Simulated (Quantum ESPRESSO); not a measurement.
Crystal: BiClO.

```
Bi Cl O
1.0
     3.88551    0.00000    0.00000
     0.00000    3.88551    0.00000
     0.00000    0.00000    7.34890
Bi Cl O
2 2 2
Direct
  0.00000 0.50000 0.67096
  0.50000 0.00000 0.32904
  0.50000 0.00000 0.85280
  0.00000 0.50000 0.14720
  0.50000 0.50000 0.50000
  0.00000 0.00000 0.50000
```

Base run:

* Program: Quantum ESPRESSO 7.5
* Functional: AM05
* Potentials or basis: PseudoDojo 0.4.1 SR PBE standard
* Cutoff: 1143 eV
* Density cutoff: 4572 eV
* k mesh: 4 × 4 × 2, shifted
* Occupations: fermi-dirac, width 0.05 eV
* Spin: no spin polarisation

Its results: pressure 1.1 GPa; largest force 0.156 eV/Å; electronic dielectric tensor (diagonal) 6.66, 6.66, 5.19.

Problem. After a change of settings the same cell gave: pressure 9.2 GPa; largest force 0.679 eV/Å; electronic dielectric tensor (diagonal) 6.40, 6.40, 5.01. Which change was it?
A. functional from AM05 to WC
B. functional from AM05 to LDA; potentials or basis from PseudoDojo 0.4.1 SR PBE standard to PseudoDojo 0.4.1 SR LDA standard
C. functional from AM05 to BLYP
D. functional from AM05 to PBEsol; potentials or basis from PseudoDojo 0.4.1 SR PBE standard to PseudoDojo 0.4.1 SR PBEsol standard

Solution. C.

BLYP binds less tightly than AM05, so the same cell stands under more pressure.

Caveats: the potentials were made for another functional, which shifts forces and pressure; the cell is more than 3 GPa from zero pressure, which shifts response properties (some runs).

Run times: 5 timed runs behind this (inputs of 6 atoms) took 13 to 15 min of wall time each (median 14 min), on one thread of Intel Xeon at 2.5 GHz (Skylake/Cascade Lake). The hosts were shared, so the times are rough.
